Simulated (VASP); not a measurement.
# Ga2AsP under changes of volume

One of the cells (21.890 Å³/atom); the others are scaled copies at fixed shape and fractional positions:

```
As Ga P
1.0
     1.97812    1.14207    6.45976
    -1.97812    1.14207    6.45976
     0.00000   -2.28414    6.45976
As Ga P
1 2 1
Direct
  0.87507 0.87507 0.87507
  0.49751 0.49751 0.49751
  0.00244 0.00244 0.00244
  0.37498 0.37498 0.37498
```

The cell comes from a database or a generator and needn't be the stable form of this composition.

| Quantity | Value |
| --- | --- |
| Program | VASP 6.6.1 |
| Functional | PBE |
| Potentials or basis | VASP PAW PBE potentials, release 64 (As, Ga_d, P) |
| Cutoff | 520 eV |
| k mesh | 8 × 8 × 8 |
| Occupations | fermi-dirac, width 0.05 eV |
| Spin | no spin polarisation |

```csv
volume (Å³/atom),energy over the lowest point (meV/atom),pressure (GPa),gap on the mesh (eV),largest force (eV/Å)
20.174,50.72,8.5,1.31,0.090
20.603,?,?,?,?
21.032,16.43,4.5,1.13,0.061
21.890,1.45,1.2,0.85,0.047
22.320,0.00,-0.1,0.71,0.041
22.749,2.03,-1.4,0.57,0.035
```

What does the run at 20.603 Å³/atom give?

Energy over the lowest point 30.89 meV/atom; pressure 6.3 GPa; gap on the mesh 1.24 eV; largest force 0.071 eV/Å.

Worked out: A Birch-Murnaghan fit of order 3 (a polynomial in V^(-2/3)) to the other rows has its minimum at 22.28 Å³/atom with B0 = V·E''(V) = 68 GPa and B' = 4.6 at fixed shape and positions, which overstates the stiffness. It gives 30.89 meV/atom at 20.603 Å³/atom, against the run's 30.89, and -dE/dV = 6.4 GPa, against 6.3. A parabola through the other rows of the gap, of slope -4.82 eV per unit of ln V there, gives 1.22 eV, against the run's 1.24.

Energies are extrapolated to zero smearing.

A mesh can miss the band edges. Spin-orbit coupling on As, Ga is left out.

Time and hardware: 6 timed runs behind this (PBE equation of state; inputs of 4 atoms) took 5.1 to 8.9 min of wall time each (median 5.6 min), on one MPI rank of Intel Xeon Platinum 8488C (Sapphire Rapids). Launch command: `mpirun -np 1 vasp_std > vasp.out`. The hosts were shared, so the times are rough.
